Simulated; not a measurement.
# Li3As: the band gap up the ladder of functionals

The task here is to estimate one member of a computed series from the others.

The runs shown are made with an electronic-structure code. PAW datasets, plane waves. Calculated at 0 K for a non-magnetic cell.

**The cell**

The cell was relaxed beforehand with r2SCAN.

It is hexagonal, P6_3/mmc (No. 194); conventional cell a = 4.352 Å, c = 7.773 Å, 15.94 Å³ an atom. Around Li lie 3 As at 2.51 Å and 6 Li at 2.82 Å; around Li lie 7 Li at 2.57–2.84 Å and 4 As at 2.60–2.82 Å; around As lie 11 Li at 2.51–2.82 Å.

Structure file:

```
CELL_PARAMETERS angstrom
4.35244 0.00000 0.00000
-2.17622 3.76932 0.00000
0.00000 0.00000 7.77299
ATOMIC_POSITIONS crystal
Li 0.00000 0.00000 0.25000
Li 0.00000 0.00000 0.75000
Li 0.33333 0.66667 0.58471
Li 0.66667 0.33333 0.08471
Li 0.66667 0.33333 0.41529
Li 0.33333 0.66667 0.91529
As 0.33333 0.66667 0.25000
As 0.66667 0.33333 0.75000
```

Set-up of the first run:

Input file input.yaml:

```yaml
crystal:
  lattice:
    - [4.3524407062, 0.0, 0.0]
    - [-2.1762203531, 3.7693242201, 0.0]
    - [0.0, 0.0, 7.7729865764]
  atoms:
    - { symbol: Li, position: [0.0, 0.0, 0.25] }
    - { symbol: Li, position: [0.0, 0.0, 0.75] }
    - { symbol: Li, position: [0.3333333333, 0.6666666667, 0.584706872] }
    - { symbol: Li, position: [0.6666666667, 0.3333333333, 0.084706872] }
    - { symbol: Li, position: [0.6666666667, 0.3333333333, 0.415293128] }
    - { symbol: Li, position: [0.3333333333, 0.6666666667, 0.915293128] }
    - { symbol: As, position: [0.3333333333, 0.6666666667, 0.25] }
    - { symbol: As, position: [0.6666666667, 0.3333333333, 0.75] }
kpoints:
  mp_grid: { grid: [12, 12, 4] }
  band_path:
    path:
      - [[0.0, 0.0, 0.0], [0.5, 9.718492018555e-17, 0.0], [0.3333333333333, 0.3333333333333, 0.0], [0.0, 0.0, 0.0], [0.0, 0.0, 0.5], [0.5, 9.718492018555e-17, 0.5], [0.3333333333333, 0.3333333333333, 0.5], [0.0, 0.0, 0.5]]
      - [[0.5, 9.718492018555e-17, 0.5], [0.5, 9.718492018555e-17, 0.0]]
      - [[0.3333333333333, 0.3333333333333, 0.5], [0.3333333333333, 0.3333333333333, 0.0]]
    npoints: 10
hamiltonian:
  xc: pbe
scf:
  occupations: { method: fermi_dirac, width: 0.02 }
  n_extra_bands: 6
output:
  forces: true
  stress: true
  eigenvalues: true
```

Started as:

```console
> dft run input.yaml --threads 2 --pin off --max-ram 29491MiB --backend cpu --events-out ev --progress --plain --runs-dir out
```

Among the steps run: PBE band path; Single point with r2SCAN; HSE06; PBE+SOC at the same geometry; PBE0; LDA; Single point with DDH-PBE0; LC-ωPBE.

One of the session's tables, all rows but one given; the rest of the session is left out.

| level | gap (eV) |
| --- | --- |
| PBE | 0.64 |
| r2SCAN | 1.05 |
| HSE06 | 1.17 |
| PBE+SOC | 0.55 |
| PBE0 | ? |
| LDA | 0.59 |
| DDH-PBE0 | 1.24 |
| LC-ωPBE | 5.06 |

**Question.** Estimate the row for PBE0.

The run gave: gap (eV): 1.79. In the column «gap (eV)» it lies between DDH-PBE0 (1.24) and LC-ωPBE (5.06).

Meshes: PBE 12×12×4, r2SCAN 12×12×4, HSE06 6×6×2, PBE+SOC 12×12×4, PBE0 6×6×2, LDA 12×12×4, DDH-PBE0 6×6×2, LC-ωPBE 6×6×2.

What this shows: The gap runs from 0.55 eV (PBE+SOC) to 5.06 eV (LC-ωPBE). Against HSE06, PBE is short by 0.53 eV, at 54 % of it, and r2SCAN 89 %. PBE0 lies 0.62 eV above HSE06, which differs from it by screening the long-range exchange.

To keep in mind: Warnings in the runs' records: stress scf threshold loose, stress exchange threshold loose.

Time and hardware: 8 timed runs behind this (inputs of 8 atoms) took 11 s to 4.4 min of wall time each (median 51 s), on 2 threads of AMD EPYC 7R13 (Zen 3), plus one NVIDIA H100 GPU for 5 of the runs. Of these: LDA single point, 11 s on 2 threads; PBE band structure, 14 s on 2 threads; r2SCAN single point, 16 s on 2 threads; HSE06 single point, 75 s on one NVIDIA H100 GPU, with 2 threads; PBE0 single point, 81 s on one NVIDIA H100 GPU, with 2 threads; LC-wPBE single point, 2.6 min on one NVIDIA H100 GPU, with 2 threads. This isn't a like-for-like benchmark. The hosts were shared with other jobs. The program was a development build.
